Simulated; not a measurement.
Crystal: VO2.

```
CELL_PARAMETERS angstrom
4.47875 0.00000 0.00000
0.00000 4.52951 0.00000
0.00000 0.00000 3.03751
ATOMIC_POSITIONS crystal
V 0.50000 0.50000 0.00000
V 0.00000 0.00000 0.50000
O 0.79027 0.19167 0.00000
O 0.20973 0.80833 0.00000
O 0.70973 0.69167 0.50000
O 0.29027 0.30833 0.50000
```

The cell is a database's computed one.

| Property | Result |
| --- | --- |
| Program | unnamed code |
| Task | relaxation of cell and atoms |
| Functional | PBE |
| Dispersion | D3(BJ) |
| Potentials or basis | built-in PAW |
| Cutoff | 420 eV (not typed: the program's choice for these potentials) |
| k mesh | 6 × 6 × 9 |
| Occupations | fermi-dirac, width 0.05 eV |
| Spin | collinear spin, ferromagnetic start |
| Starting moments | [2.0, 2.0, 0.0, 0.0, 0.0, 0.0] μB |

At the start: volume 10.27 Å³/atom.

Question: Where does the relaxation end?

Answer: It ends after 9 steps and the volume is 9.77 Å³/atom (-4.9 %); space group P4_2/mnm (No. 136, to 0.05 Å); moment 2.00 μB per cell.

Step by step:
```csv
step,energy change (eV),largest force (eV/Å),volume (Å³)
1,0.0000,0.2682,61.62
2,-0.2747,0.5076,59.69
3,-0.3497,0.1339,57.88
4,-0.3575,0.0708,58.53
5,-0.3585,0.0066,58.65
6,-0.3585,0.0014,58.66
7,-0.3526,0.0015,58.66
8,-0.3530,0.0001,58.61
9,-0.3528,0.0001,58.61
```

Final structure:
```
V O
1.0
     4.55422    0.00000    0.00000
     0.00000    4.55594    0.00000
     0.00000    0.00000    2.82473
V O
2 4
Direct
  0.50000 0.50000 0.00000
  0.00000 0.00000 0.50000
  0.79920 0.20058 0.00000
  0.20080 0.79942 0.00000
  0.70080 0.70058 0.50000
  0.29920 0.29942 0.50000
```

Caveat: the plane-wave basis is chosen anew once the cell has moved, so the energies of steps on either side of that aren't comparable; the pressure holds a Pulay correction of +0.8 GPa for the finite cutoff; pairwise dispersion overbinds metals, which lowers pressure and volume.

Run time: the PBE+D3(BJ) cell relaxation behind this (6 atoms in its input) took 27 s on 2 threads of AMD EPYC 9R45 (Zen 5), with a peak memory of 0.6 GiB. Command: `dft run input.yaml --threads 2 --pin off --max-ram 5632MiB --backend cpu --events-out ev --progress --plain --runs-dir out`. The host was shared, so the time is rough. The program was a development build.
